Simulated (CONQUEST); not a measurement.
## SnP: equation of state with PBE

Crystal: SnP.

```
Sn P
1.0
     3.84068    0.00000    0.00000
     0.00000    3.84068    0.00000
     0.00000    0.00000    6.07008
Sn P
2 2
Cartesian
  0.0000 0.0000 0.0037
  1.9203 1.9203 3.0387
  0.0000 0.0000 3.4684
  1.9203 1.9203 0.4334
```

The cell comes from a database or a generator and needn't be the stable form of this composition.

| Property | Result |
| --- | --- |
| Program | CONQUEST 1.3 |
| Task | equation of state |
| Functional | PBE |
| Potentials or basis | PseudoDojo NC PBE, SZ, grid of 36 × 36 × 60 points |
| k mesh | 6 × 6 × 4 |
| Occupations | fermi-dirac, width 0.027 eV |
| Spin | collinear spin, ferrimagnetic start |
| Starting moments | [0.5, -0.25, 0.0, 0.0] μB |
| Solver | diagonalisation |
| SCF tolerance | 1e-06 |

```json
{
 "Equilibrium volume": "25.03 Å³/atom (rough: see the caveat)",
 "Bulk modulus at fixed shape and positions": "88 GPa (rough)"
}
```

Energy against volume, from the lowest point:
| volume (Å³/atom) | energy (meV/atom) |
| --- | --- |
| 21.042 | 181.31 |
| 21.489 | 136.55 |
| 21.937 | 97.85 |
| 22.385 | 64.79 |
| 22.832 | 37.82 |
| 23.280 | 16.67 |
| 23.728 | 0.00 |

All runs of the series together: 3.4 min on 1 thread of Intel(R) Xeon(R) Platinum 8259CL CPU @ 2.50GHz (Skylake/Cascade Lake) (shared host).

Caveat: the minimum lies near or beyond the end of the volumes run; the log labels positions in bohr as Å; the atomic basis is small; the fit is doubtful: noisy points or a state that changes with volume; the cell was scaled at fixed shape and fractional positions, which overstates the stiffness of a crystal with free parameters, most of all of layers and chains; the basis of atomic orbitals isn't converged, which shifts pressures, moduli and gaps.
